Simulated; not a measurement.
## Symmetry broken, then relaxed in HgF$_{2}$

These are results of DFT PBEsol, scalar-relativistic, plane waves, PAW, not measurements. Cutoff 420 eV, Γ-centred 6×6×6 k-points, Gaussian smearing of 0.05 eV. Spin–orbit coupling is left out, which can shift energies with elements as heavy as these. No spin polarisation. Energies are free energies at this smearing, counted from the undisturbed cell; pressure is positive in compression.

Zero of the scan (relaxed at this level; it needn't be the usual structure):

```
Hg F
1.0
     0.00000   -2.76938   -2.76938
     0.00000    2.76938   -2.76938
     5.53876    0.00000    0.00000
Hg F
2 4
Cartesian
  0.0000 0.0000 0.0000
  2.7694 0.0000 -2.7694
  4.1541 1.3847 -1.3847
  1.3847 -1.3847 -1.3847
  1.3847 1.3847 -1.3847
  4.1541 -1.3847 -1.3847
```

The atoms are displaced (Å, in the unstrained cell):

| atom | ux | uy | uz |
| --- | --- | --- | --- |
| Hg1 | 0.041 | 0.027 | -0.040 |
| Hg2 | -0.037 | -0.083 | -0.097 |
| F3 | 0.071 | 0.066 | -0.020 |
| F4 | 0.023 | 0.004 | 0.020 |
| F5 | -0.069 | -0.076 | 0.062 |
| F6 | -0.028 | 0.062 | 0.074 |

The atoms are then relaxed in that fixed cell.

Question: Does the relaxation return to the undisturbed structure?

Answer: Yes (up to a choice of domain or origin): same space group and volume, and an energy 0.0 meV/atom from it. The disturbance itself cost 20.7 meV/atom. The final space group reads Fm-3m (tolerance 0.05 Å) and the volume changes by 0.00 %.

Final structure:

```
Hg F
1.0
     0.00000   -2.76938   -2.76938
     0.00000    2.76938   -2.76938
     5.53876    0.00000    0.00000
Hg F
2 4
Cartesian
  5.5387 -2.7693 -2.7694
  2.7693 -0.0001 -2.7693
  4.1536 1.3875 -1.3886
  1.3853 1.3819 -4.1502
  1.3841 -1.3875 -4.1503
  4.1547 -1.3819 -1.3885
```

The relaxation, step by step (energy from the first step):

```
step  ΔE (meV/atom) largest force component (eV/Å) pressure (GPa)
   1            0.0                           0.663             n/a
   2          -15.1                           0.279             n/a
   3          -20.6                           0.011             n/a
   4          -20.6                           0.011             n/a
   5          -20.7                           0.001             n/a
```

Frames along the relaxation (Å, eV/Å):

```xyz
6
Lattice="0.000 -2.769 -2.769 0.000 2.769 -2.769 5.539 0.000 0.000" Properties=species:S:1:pos:R:3:forces:R:3 pbc="T T T" step=1
Hg    0.041    0.027   -0.040   -0.663   -0.232    0.488
Hg    2.732   -0.083   -2.867    0.492    0.276    0.365
F     4.225    1.451   -1.404   -0.286    0.011   -0.040
F     1.407   -1.380   -1.365    0.054   -0.209   -0.052
F     1.316   -1.461   -4.092    0.482    0.232   -0.471
F     4.126   -1.323   -1.311   -0.079   -0.077   -0.290
6
Lattice="0.000 -2.769 -2.769 0.000 2.769 -2.769 5.539 0.000 0.000" Properties=species:S:1:pos:R:3:forces:R:3 pbc="T T T" step=2
Hg   -0.004    0.013   -0.041    0.024   -0.074    0.239
Hg    2.778   -0.043   -2.814   -0.119    0.219    0.279
F     4.169    1.457   -1.398    0.028   -0.135   -0.135
F     1.412   -1.415   -1.367   -0.122   -0.048    0.014
F     1.367   -1.435   -4.094    0.064    0.012   -0.273
F     4.125   -1.346   -1.363    0.126    0.026   -0.125
6
Lattice="0.000 -2.769 -2.769 0.000 2.769 -2.769 5.539 0.000 0.000" Properties=species:S:1:pos:R:3:forces:R:3 pbc="T T T" step=3
Hg   -0.001    0.001   -0.001    0.002   -0.004    0.003
Hg    2.769   -0.002   -2.769    0.004    0.007    0.001
F     4.152    1.397   -1.401   -0.001   -0.008    0.004
F     1.390   -1.395   -1.369   -0.011    0.000   -0.003
F     1.381   -1.396   -4.138    0.001    0.005   -0.009
F     4.156   -1.374   -1.399    0.005   -0.001    0.002
6
Lattice="0.000 -2.769 -2.769 0.000 2.769 -2.769 5.539 0.000 0.000" Properties=species:S:1:pos:R:3:forces:R:3 pbc="T T T" step=4
Hg   -0.001    0.001   -0.001    0.003   -0.004    0.004
Hg    2.769   -0.002   -2.769    0.004    0.008    0.002
F     4.152    1.397   -1.401   -0.001   -0.008    0.004
F     1.390   -1.395   -1.369   -0.011    0.000   -0.003
F     1.381   -1.396   -4.138    0.001    0.005   -0.009
F     4.156   -1.374   -1.399    0.005   -0.001    0.002
6
Lattice="0.000 -2.769 -2.769 0.000 2.769 -2.769 5.539 0.000 0.000" Properties=species:S:1:pos:R:3:forces:R:3 pbc="T T T" step=5
Hg    0.000    0.000    0.000    0.000    0.000    0.000
Hg    2.769    0.000   -2.769    0.000    0.000    0.000
F     4.154    1.387   -1.389    0.000   -0.001    0.001
F     1.385   -1.387   -1.381    0.000    0.001   -0.001
F     1.384   -1.387   -4.150    0.000    0.001   -0.001
F     4.155   -1.382   -1.388    0.000   -0.001    0.001
```

Cost: 3 runs of about 3.2 core-minutes in all, on Arm Neoverse V2 (shared hosts).